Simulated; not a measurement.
**La8O9F8: frames of a relaxation, O_i, charge -1, atoms relaxed at the host's cell**

Computed with a plane-wave PAW code (scalar-relativistic, PAW set soft_2): PBE, collinear spin, 420 eV cutoff, k-mesh 2×2×2.

Positions in Å and forces in eV/Å; free energies count from the last frame, uniform background for the charge.

```
25
Lattice="4.065 -7.041 0.000 -4.065 -7.041 0.000 0.000 -4.694 -6.791" Properties=species:S:1:pos:R:3:forces:R:3 pbc="T T T" step=1 dE=0.260eV
La    0.012  -11.693   -1.865    0.167    0.610   -0.659
La   -1.994   -8.183   -1.843    0.638   -0.458   -0.982
La    2.020   -8.225   -1.862   -0.418   -0.237   -0.403
La    0.014   -4.680   -1.864    0.020    0.009   -0.291
La    0.005   -7.064   -4.907   -0.266   -0.489    0.775
La    1.991  -10.528   -4.901   -0.465    0.061    0.803
La   -2.007  -10.530   -4.909    0.374    0.280    0.646
La    0.003  -14.077   -4.907    0.260    0.084    0.261
O     0.025  -11.790   -4.266   -0.228   -0.596   -0.419
O    -2.079   -8.163   -4.268   -0.740    0.309   -0.442
O     2.091   -8.160   -4.275    0.071   -0.011   -0.092
O     0.012   -4.681   -4.294    0.116    0.042   -0.174
O     0.020   -6.949   -2.483    0.041    0.486    0.285
O     2.116  -10.613   -2.486    0.517   -0.108    0.326
O    -2.053  -10.571   -2.482   -0.183   -0.067   -0.009
O     0.005  -14.076   -2.478   -0.039   -0.025    0.154
F     0.006  -16.436   -6.005    0.000   -0.030   -0.061
F    -2.039  -12.894   -6.006   -0.017    0.056   -0.086
F     2.055  -12.892   -6.008    0.018    0.027   -0.111
F     0.012   -9.387   -6.127   -0.037    0.024   -0.131
F     0.010   -2.321   -0.766    0.028    0.076    0.119
F     2.056   -5.864   -0.766    0.081   -0.038    0.113
F    -2.038   -5.866   -0.763   -0.030   -0.028    0.164
F     0.015   -9.384   -0.658    0.000    0.041    0.282
O     0.013   -9.362   -3.377    0.091   -0.018   -0.067
```

```
25
Lattice="4.065 -7.041 0.000 -4.065 -7.041 0.000 0.000 -4.694 -6.791" Properties=species:S:1:pos:R:3:forces:R:3 pbc="T T T" step=6 dE=0.013eV
La    0.045  -11.670   -1.909    0.001    0.015   -0.010
La   -1.953   -8.201   -1.914    0.005   -0.009   -0.006
La    2.009   -8.221   -1.848   -0.001   -0.007   -0.008
La    0.050   -4.658   -1.850    0.016   -0.001   -0.006
La   -0.025   -7.083   -4.854   -0.004   -0.029    0.009
La    1.967  -10.548   -4.848    0.007   -0.001   -0.001
La   -1.994  -10.531   -4.916    0.012   -0.001    0.008
La   -0.027  -14.093   -4.915   -0.008    0.002    0.010
O     0.001  -11.853   -4.320    0.013   -0.013   -0.005
O    -2.138   -8.144   -4.325   -0.003    0.030   -0.004
O     2.052   -8.196   -4.253    0.016    0.018   -0.002
O     0.026   -4.676   -4.292    0.000    0.015    0.005
O     0.016   -6.898   -2.439   -0.019    0.014    0.009
O     2.161  -10.611   -2.437   -0.005   -0.025    0.007
O    -2.028  -10.552   -2.511   -0.010   -0.011    0.006
O    -0.002  -14.079   -2.473   -0.009   -0.003   -0.010
F    -0.015  -16.445   -6.019   -0.008    0.003    0.007
F    -2.056  -12.905   -6.020   -0.001   -0.002    0.003
F     2.057  -12.884   -6.021   -0.003   -0.005   -0.002
F     0.006   -9.379   -6.128   -0.001   -0.003   -0.004
F     0.036   -2.304   -0.742    0.000    0.001   -0.007
F     2.083   -5.848   -0.746    0.000    0.003   -0.003
F    -2.041   -5.867   -0.741   -0.005   -0.004    0.001
F     0.015   -9.375   -0.645    0.002    0.003    0.001
O     0.029   -9.368   -3.399    0.008    0.010    0.002
```

```
25
Lattice="4.065 -7.041 0.000 -4.065 -7.041 0.000 0.000 -4.694 -6.791" Properties=species:S:1:pos:R:3:forces:R:3 pbc="T T T" step=16 dE=0.000eV
La    0.033  -11.706   -1.885   -0.009    0.002    0.000
La   -1.997   -8.191   -1.885   -0.003   -0.013   -0.002
La    1.968   -8.245   -1.863    0.001   -0.006    0.001
La    0.054   -4.656   -1.846    0.011    0.009    0.007
La   -0.034   -7.089   -4.849    0.005   -0.011   -0.009
La    1.968  -10.557   -4.849    0.002    0.009   -0.007
La   -1.997  -10.536   -4.896    0.010    0.009   -0.004
La   -0.009  -14.083   -4.915    0.000    0.002    0.001
O    -0.006  -11.837   -4.294    0.004    0.007    0.003
O    -2.128   -8.160   -4.293    0.001    0.006    0.001
O     2.085   -8.178   -4.271   -0.005   -0.005    0.007
O     0.030   -4.671   -4.295   -0.005   -0.001   -0.001
O    -0.022   -6.889   -2.410   -0.001   -0.004   -0.011
O     2.148  -10.648   -2.411    0.000    0.000   -0.008
O    -2.009  -10.542   -2.496   -0.007   -0.002    0.001
O    -0.012  -14.084   -2.486    0.001    0.001    0.004
F    -0.018  -16.422   -6.008   -0.003    0.000    0.005
F    -2.040  -12.919   -6.008   -0.002   -0.001    0.002
F     2.025  -12.907   -6.011    0.005    0.002    0.004
F    -0.020   -9.393   -6.168    0.003   -0.001   -0.005
F     0.020   -2.284   -0.734   -0.008   -0.002   -0.004
F     2.092   -5.871   -0.734   -0.006   -0.006   -0.003
F    -2.093   -5.895   -0.713    0.002   -0.002    0.001
F     0.002   -9.381   -0.690    0.001    0.000    0.007
O     0.233   -9.248   -3.557    0.004    0.007    0.009
```

Run times: 5 timed runs behind this took 0.86 to 53 s of wall time each (median 2.7 s), on 8 threads of AMD EPYC 9R45 (Zen 5). Among them: PBE single point (24 atoms), 0.86 s; PBE cell relaxation (6 atoms), 2.7 s; PBE phonon run, 25 s; PBE relaxation (25 atoms), 53 s. Launch command: `dft run input.yaml --threads 8 --pin off --max-ram 14336MiB --backend cpu --events-out ev --progress --plain --runs-dir out`. The times give a sense of scale, and aren't a controlled comparison. The machines were shared, and the program was a development build.
